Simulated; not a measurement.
A plane-wave DFT run (scalar-relativistic PAW potentials unless the input names others): input and command.

```yaml
crystal:
  lattice:
    - [6.4340885832, -1.9102044668, 0.0101819151]
    - [6.4340885832, 1.9102044668, 0.0101819151]
    - [-0.0519054311, 0.0, 3.9579914089]
  atoms:
    - { symbol: Nb, position: [0.8534678763, 0.8534678763, 0.9224702836], spin: 2.0 }
    - { symbol: Nb, position: [0.1465321237, 0.1465321237, 0.0775297164] }
    - { symbol: O, position: [0.8521081396, 0.8521081396, 0.4738682571] }
    - { symbol: O, position: [0.1478918604, 0.1478918604, 0.5261317429] }
    - { symbol: O, position: [0.0, 0.0, 0.0] }
    - { symbol: O, position: [0.6854975024, 0.6854975024, 0.0149465727] }
    - { symbol: O, position: [0.3145024976, 0.3145024976, 0.9850534273] }
basis:
  ecutwfc: 420
kpoints:
  mp_grid: { grid: [8, 8, 8] }
hamiltonian:
  xc: pbesol
scf:
  occupations: { method: gaussian, width: 0.05 }
  max_iter: 60
output:
  forces: true
  eigenvalues: true
  stress: true
```

```bash
dft run input.yaml --threads 2 --pin off --max-ram 5120MiB --backend cpu --events-out ev --progress --plain --runs-dir out
```

Problem. What will the program do with this input?

Solution. The program refuses it, because of a moment without spin polarisation (crystal.atoms[0].spin: not typed → 2.0). Without that key it is accepted.

Abridged log:
```
Error: inconsistent input (magnetization.spin_polarized): false but per-atom `spin:`, `per_species`, `initial_magnetization`, `magnetic_field`, or `spin_locking` is set
```